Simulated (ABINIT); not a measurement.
# NbTe (P1) in ABINIT: single point with PBEsol

Aim: the single point of NbTe with PBEsol.

All numbers are computed with ABINIT 10.8.3 (patched build); they aren't measurements. Logs are shortened: lines on timing, memory, paths and dates and some standing lists are left out, and cuts for length are marked. The log counts tension as positive stress, the text compression.

**1. The cell of the first run**

The typed cell holds 4 atoms: a = 3.705 Å, b = 3.731 Å, c = 7.301 Å, α = 90.31°, β = 89.66°, γ = 119.64°.

The cell comes from a database or a generator and needn't be the stable form of this composition.

**2. Single point, PBEsol (atoms moved at random)**

run.abi

```
# Pseudopotentials
pp_dirpath "./"
pseudos "Nb.GGA_PBE-JTH.xml, Te.GGA_PBE-JTH.xml"

# Structure
acell 3.7050017033 3.730963965 7.3014630722 Angstrom
rprim
     0.9999949843     0.0011754462     0.0029410459
    -0.4955073320     0.8685995899    -0.0026900421
     0.0029777032    -0.0014477674     0.9999945186
ntypat 2
znucl 41 52
natom 4
typat 1 1 2 2
xred
     1.0258660000     0.0234000000     0.2488500000
     0.0141130000     0.0048780000     0.7515850000
     0.6633120000     0.3280150000     1.0023330000
     0.6402930000     0.3294550000     0.4920400000
chkprim 0
chksymtnons 0
tolsym 1.0e-6

# Plane-wave basis
ecut 435.382180 eV
pawecutdg 32.0
pawxcdev 0

# k points
kptopt 1
ngkpt 6 6 3
nshiftk 1
shiftk 0.0 0.0 0.0

# Exchange and correlation
ixc -116133

# Bands and occupations
nband 23
occopt 3
tsmear 0.05 eV

# SCF cycle
nstep 100
tolvrs 1.0e-9

# Output
iomode 3
prtwf 0
prtden 0
prteig 0
prtebands 0
prtvol 2
```

Potentials or basis: JTH PAW PBE v2.0.

The run is started by

```console
abinit run.abi > log 2>&1
```

run.abo:

```text
.Version 10.8.3 of ABINIT
 Symmetries : space group P1 (#  1); Bravais aP (primitive triclinic)
================================================================================
 Values of the parameters that define the memory need of the present run
     intxc =       0    ionmov =       0      iscf =      17    lmnmax =      18
     lnmax =       6     mgfft =      50  mpssoang =       3    mqgrid =    3514
     natom =       4  nloc_mem =       2    nspden =       1   nspinor =       1
    nsppol =       1      nsym =       1    n1xccc =       1    ntypat =       2
    occopt =       3   xclevel =       2
       mpw =        1824          nfft =       36450          nkpt =          56
 PAW method is used; the additional fine FFT grid is defined by:
   mgfftf=        72    nfftf =     93312
================================================================================
================================================================================

--------------------------------------------------------------------------------
------------- Echo of variables that govern the present computation ------------
--------------------------------------------------------------------------------
 -outvars: echo values of preprocessed input variables --------
            acell      7.0014385153E+00  7.0505000795E+00  1.3797765525E+01 Bohr
              amu      9.29063800E+01  1.27600000E+02
          chkprim           0
      chksymtnons           0
             ecut      1.60000000E+01 Hartree
              ixc     -116133
         kptrlatt        6    0    0      0    6    0      0    0    3
          kptrlen      4.13932966E+01
            natom           4
            nband          23
            ngfft          27      27      50
          ngfftdg          36      36      72
             nkpt          56
            nstep         100
             nsym           1
           ntypat           2
           occopt           3
        pawecutdg      3.20000000E+01 Hartree
         pawxcdev           0
           prtden           0
        prtebands           0
           prteig           0
           prtvol           2
            prtwf           0
            rprim      9.9999498430E-01  1.1754462000E-03  2.9410459000E-03
                      -4.9550733200E-01  8.6859958990E-01 -2.6900421000E-03
                       2.9777032000E-03 -1.4477674000E-03  9.9999451860E-01
          spgroup           1
           tolsym      1.00000000E-06
           tolvrs      1.00000000E-09
           tsmear      1.83746611E-03 Hartree
            typat      1  1  2  2
           useylm           1
           xangst      3.7629665602E+00  7.7669830991E-02  1.8279027041E+00
                       5.9611023500E-02  7.9247944043E-03  5.4877448686E+00
                       1.8729441856E+00  1.0552959891E+00  7.3223929961E+00
                       1.7739024412E+00  1.0652565840E+00  3.5962626428E+00
            xcart      7.1109762197E+00  1.4677470882E-01  3.4542354955E+00
[... 832 lines left out ...]
   2.00000    2.00000    0.78858    0.00000    0.00000    0.00000    0.00000
 kpt#  56, nband= 23, wtk=  0.01852, kpt= -0.1667 -0.1667  0.3333 (reduced coord)
  -1.96794   -1.96653   -1.09597   -1.09378   -1.09027   -1.08989   -1.08698   -1.08614
  -0.41505   -0.39900   -0.14908   -0.12894   -0.11055   -0.09577   -0.06807   -0.05640
   0.01205    0.01578    0.05428    0.06611    0.10516    0.11427    0.12608
      occupation numbers for kpt#  56
   2.00000    2.00000    2.00000    2.00000    2.00000    2.00000    2.00000    2.00000
   2.00000    2.00000    2.00000    2.00000    2.00000    2.00000    2.00000    2.00000
   2.00000    2.00000    1.99994    1.96537    0.00000    0.00000    0.00000
 Total charge density [el/Bohr^3]
)     Maximum=    1.0865E+00  at reduced coord.    0.0278    0.0278    0.2500
)Next maximum=    1.0823E+00  at reduced coord.    0.0000    0.0000    0.7500
)     Minimum=   -2.6476E-02  at reduced coord.    0.6667    0.3333    0.0000
)Next minimum=   -2.5899E-02  at reduced coord.    0.6389    0.3333    0.4861
   Integrated=    3.8000E+01

--- !EnergyTerms
iteration_state     : {dtset: 1, }
comment             : Components of total free energy in Hartree
kinetic             :  3.11842308950655E+01
hartree             :  2.68631055327434E+01
xc                  : -2.11839810547193E+01
Ewald energy        : -1.04503866931379E+02
psp_core            :  1.61532491241216E+01
local_psp           : -1.06784089245093E+02
PAW spherical_terms :  2.65275855428062E+01
internal            : -1.31743766136454E+02
'-kT*entropy'       : -1.21836726943707E-03
total_energy        : -1.31744984503723E+02
total_energy_eV     : -3.58496365930160E+03
...

--- !EnergyTermsDC
iteration_state     : {dtset: 1, }
comment             : '"Double-counting" decomposition of free energy'
band_energy         : -2.36532919700434E+01
Ewald energy        : -1.04503866931379E+02
psp_core            :  1.61532491241216E+01
xc_dc               : -2.64988617084226E+01
PAW spherical_terms :  6.75899659043232E+00
internal            : -1.31743774895291E+02
'-kT*entropy'       : -1.21836726943707E-03
total_energy_dc     : -1.31744993262560E+02
total_energy_dc_eV  : -3.58496389764170E+03
...

--- !EnergyTermsWithPAWCore
iteration_state     : {dtset: 1, }
comment             : 'Components of total free energy, including PAW core contributions'
Total energy        : -2.12192710621891E+04
Total energy DC     : -2.12192710709479E+04
Total energy (eV)   : -5.77405780731394E+05
Total energy DC (eV): -5.77405780969734E+05
...

 Cartesian components of stress tensor (hartree/bohr^3)
  sigma(1 1)=  6.49280906E-05  sigma(3 2)= -1.36235751E-05
  sigma(2 2)=  2.07795655E-04  sigma(3 1)= -4.81671528E-06
  sigma(3 3)=  3.12613892E-05  sigma(2 1)= -7.22252250E-05

-Cartesian components of stress tensor (GPa)         [Pressure= -2.9812E+00 GPa]
- sigma(1 1)=  1.91025038E+00  sigma(3 2)= -4.00819417E-01
- sigma(2 2)=  6.11355925E+00  sigma(3 1)= -1.41712656E-01
- sigma(3 3)=  9.19741825E-01  sigma(2 1)= -2.12493948E+00

== END DATASET(S) ==============================================================
================================================================================

 -outvars: echo values of variables after computation  --------
            acell      7.0014385153E+00  7.0505000795E+00  1.3797765525E+01 Bohr
           etotal     -1.3174499326E+02
            fcart     -2.3460666143E-02 -1.9582406409E-02 -3.7386990701E-03
                      -1.4944803975E-02 -8.6411086755E-03 -4.7778987399E-03
                       1.2388595407E-02  1.3129099530E-02 -8.2200145977E-03
                       2.6016874711E-02  1.5094415554E-02  1.6736612408E-02
            rprim      9.9999498430E-01  1.1754462000E-03  2.9410459000E-03
                      -4.9550733200E-01  8.6859958990E-01 -2.6900421000E-03
                       2.9777032000E-03 -1.4477674000E-03  9.9999451860E-01
           strten      6.4928090562E-05  2.0779565519E-04  3.1261389240E-05
                      -1.3623575060E-05 -4.8167152784E-06 -7.2225225023E-05
           xangst      3.7629665602E+00  7.7669830991E-02  1.8279027041E+00
                       5.9611023500E-02  7.9247944043E-03  5.4877448686E+00
                       1.8729441856E+00  1.0552959891E+00  7.3223929961E+00
                       1.7739024412E+00  1.0652565840E+00  3.5962626428E+00
             xred      1.0258660000E+00  2.3400000000E-02  2.4885000000E-01
                       1.4113000000E-02  4.8780000000E-03  7.5158500000E-01
                       6.6331200000E-01  3.2801500000E-01  1.0023330000E+00
                       6.4029300000E-01  3.2945500000E-01  4.9204000000E-01
 Calculation completed.
```

It took 59 s on 1 thread of Intel Xeon 6975P-C (Granite Rapids), shared host; peak memory 0.17 GiB.

Results:

```
Free energy                                           : -3584.9639 eV
Pressure                                              : -3.0 GPa
Largest force                                         : 1.770 eV/Å
Band gap on the k mesh                                : none (metal or under the smearing width)
Valence electrons inside the program's atomic spheres : Nb 10.19, 10.15; Te 3.22, 3.23
```

Forces on the atoms (eV/Å):
```
Nb  -1.206 -1.007 -0.192
Nb  -0.768 -0.444 -0.246
Te   0.637  0.675 -0.423
Te   1.338  0.776  0.861
```

Levels at points of the mesh, in eV from the Fermi level:
```tsv
k point	band 16	band 17	band 18	band 19	band 20	band 21	band 22	band 23
(0.00, 0.00, 0.00)	-2.37	-2.26	-1.12	-0.96	0.11	0.32	0.83	0.99
(0.50, 0.00, 0.00)	-2.73	-2.65	-1.46	-0.10	1.06	1.14	1.32	1.37
(0.00, 0.50, 0.00)	-3.10	-2.33	-1.38	-0.22	1.05	1.21	1.31	1.51
(0.50, 0.50, 0.00)	-3.19	-2.36	-1.32	-0.25	1.07	1.21	1.34	1.44
```

Caveat: the PAW data sets were made with another functional, which shifts forces and pressure a little.
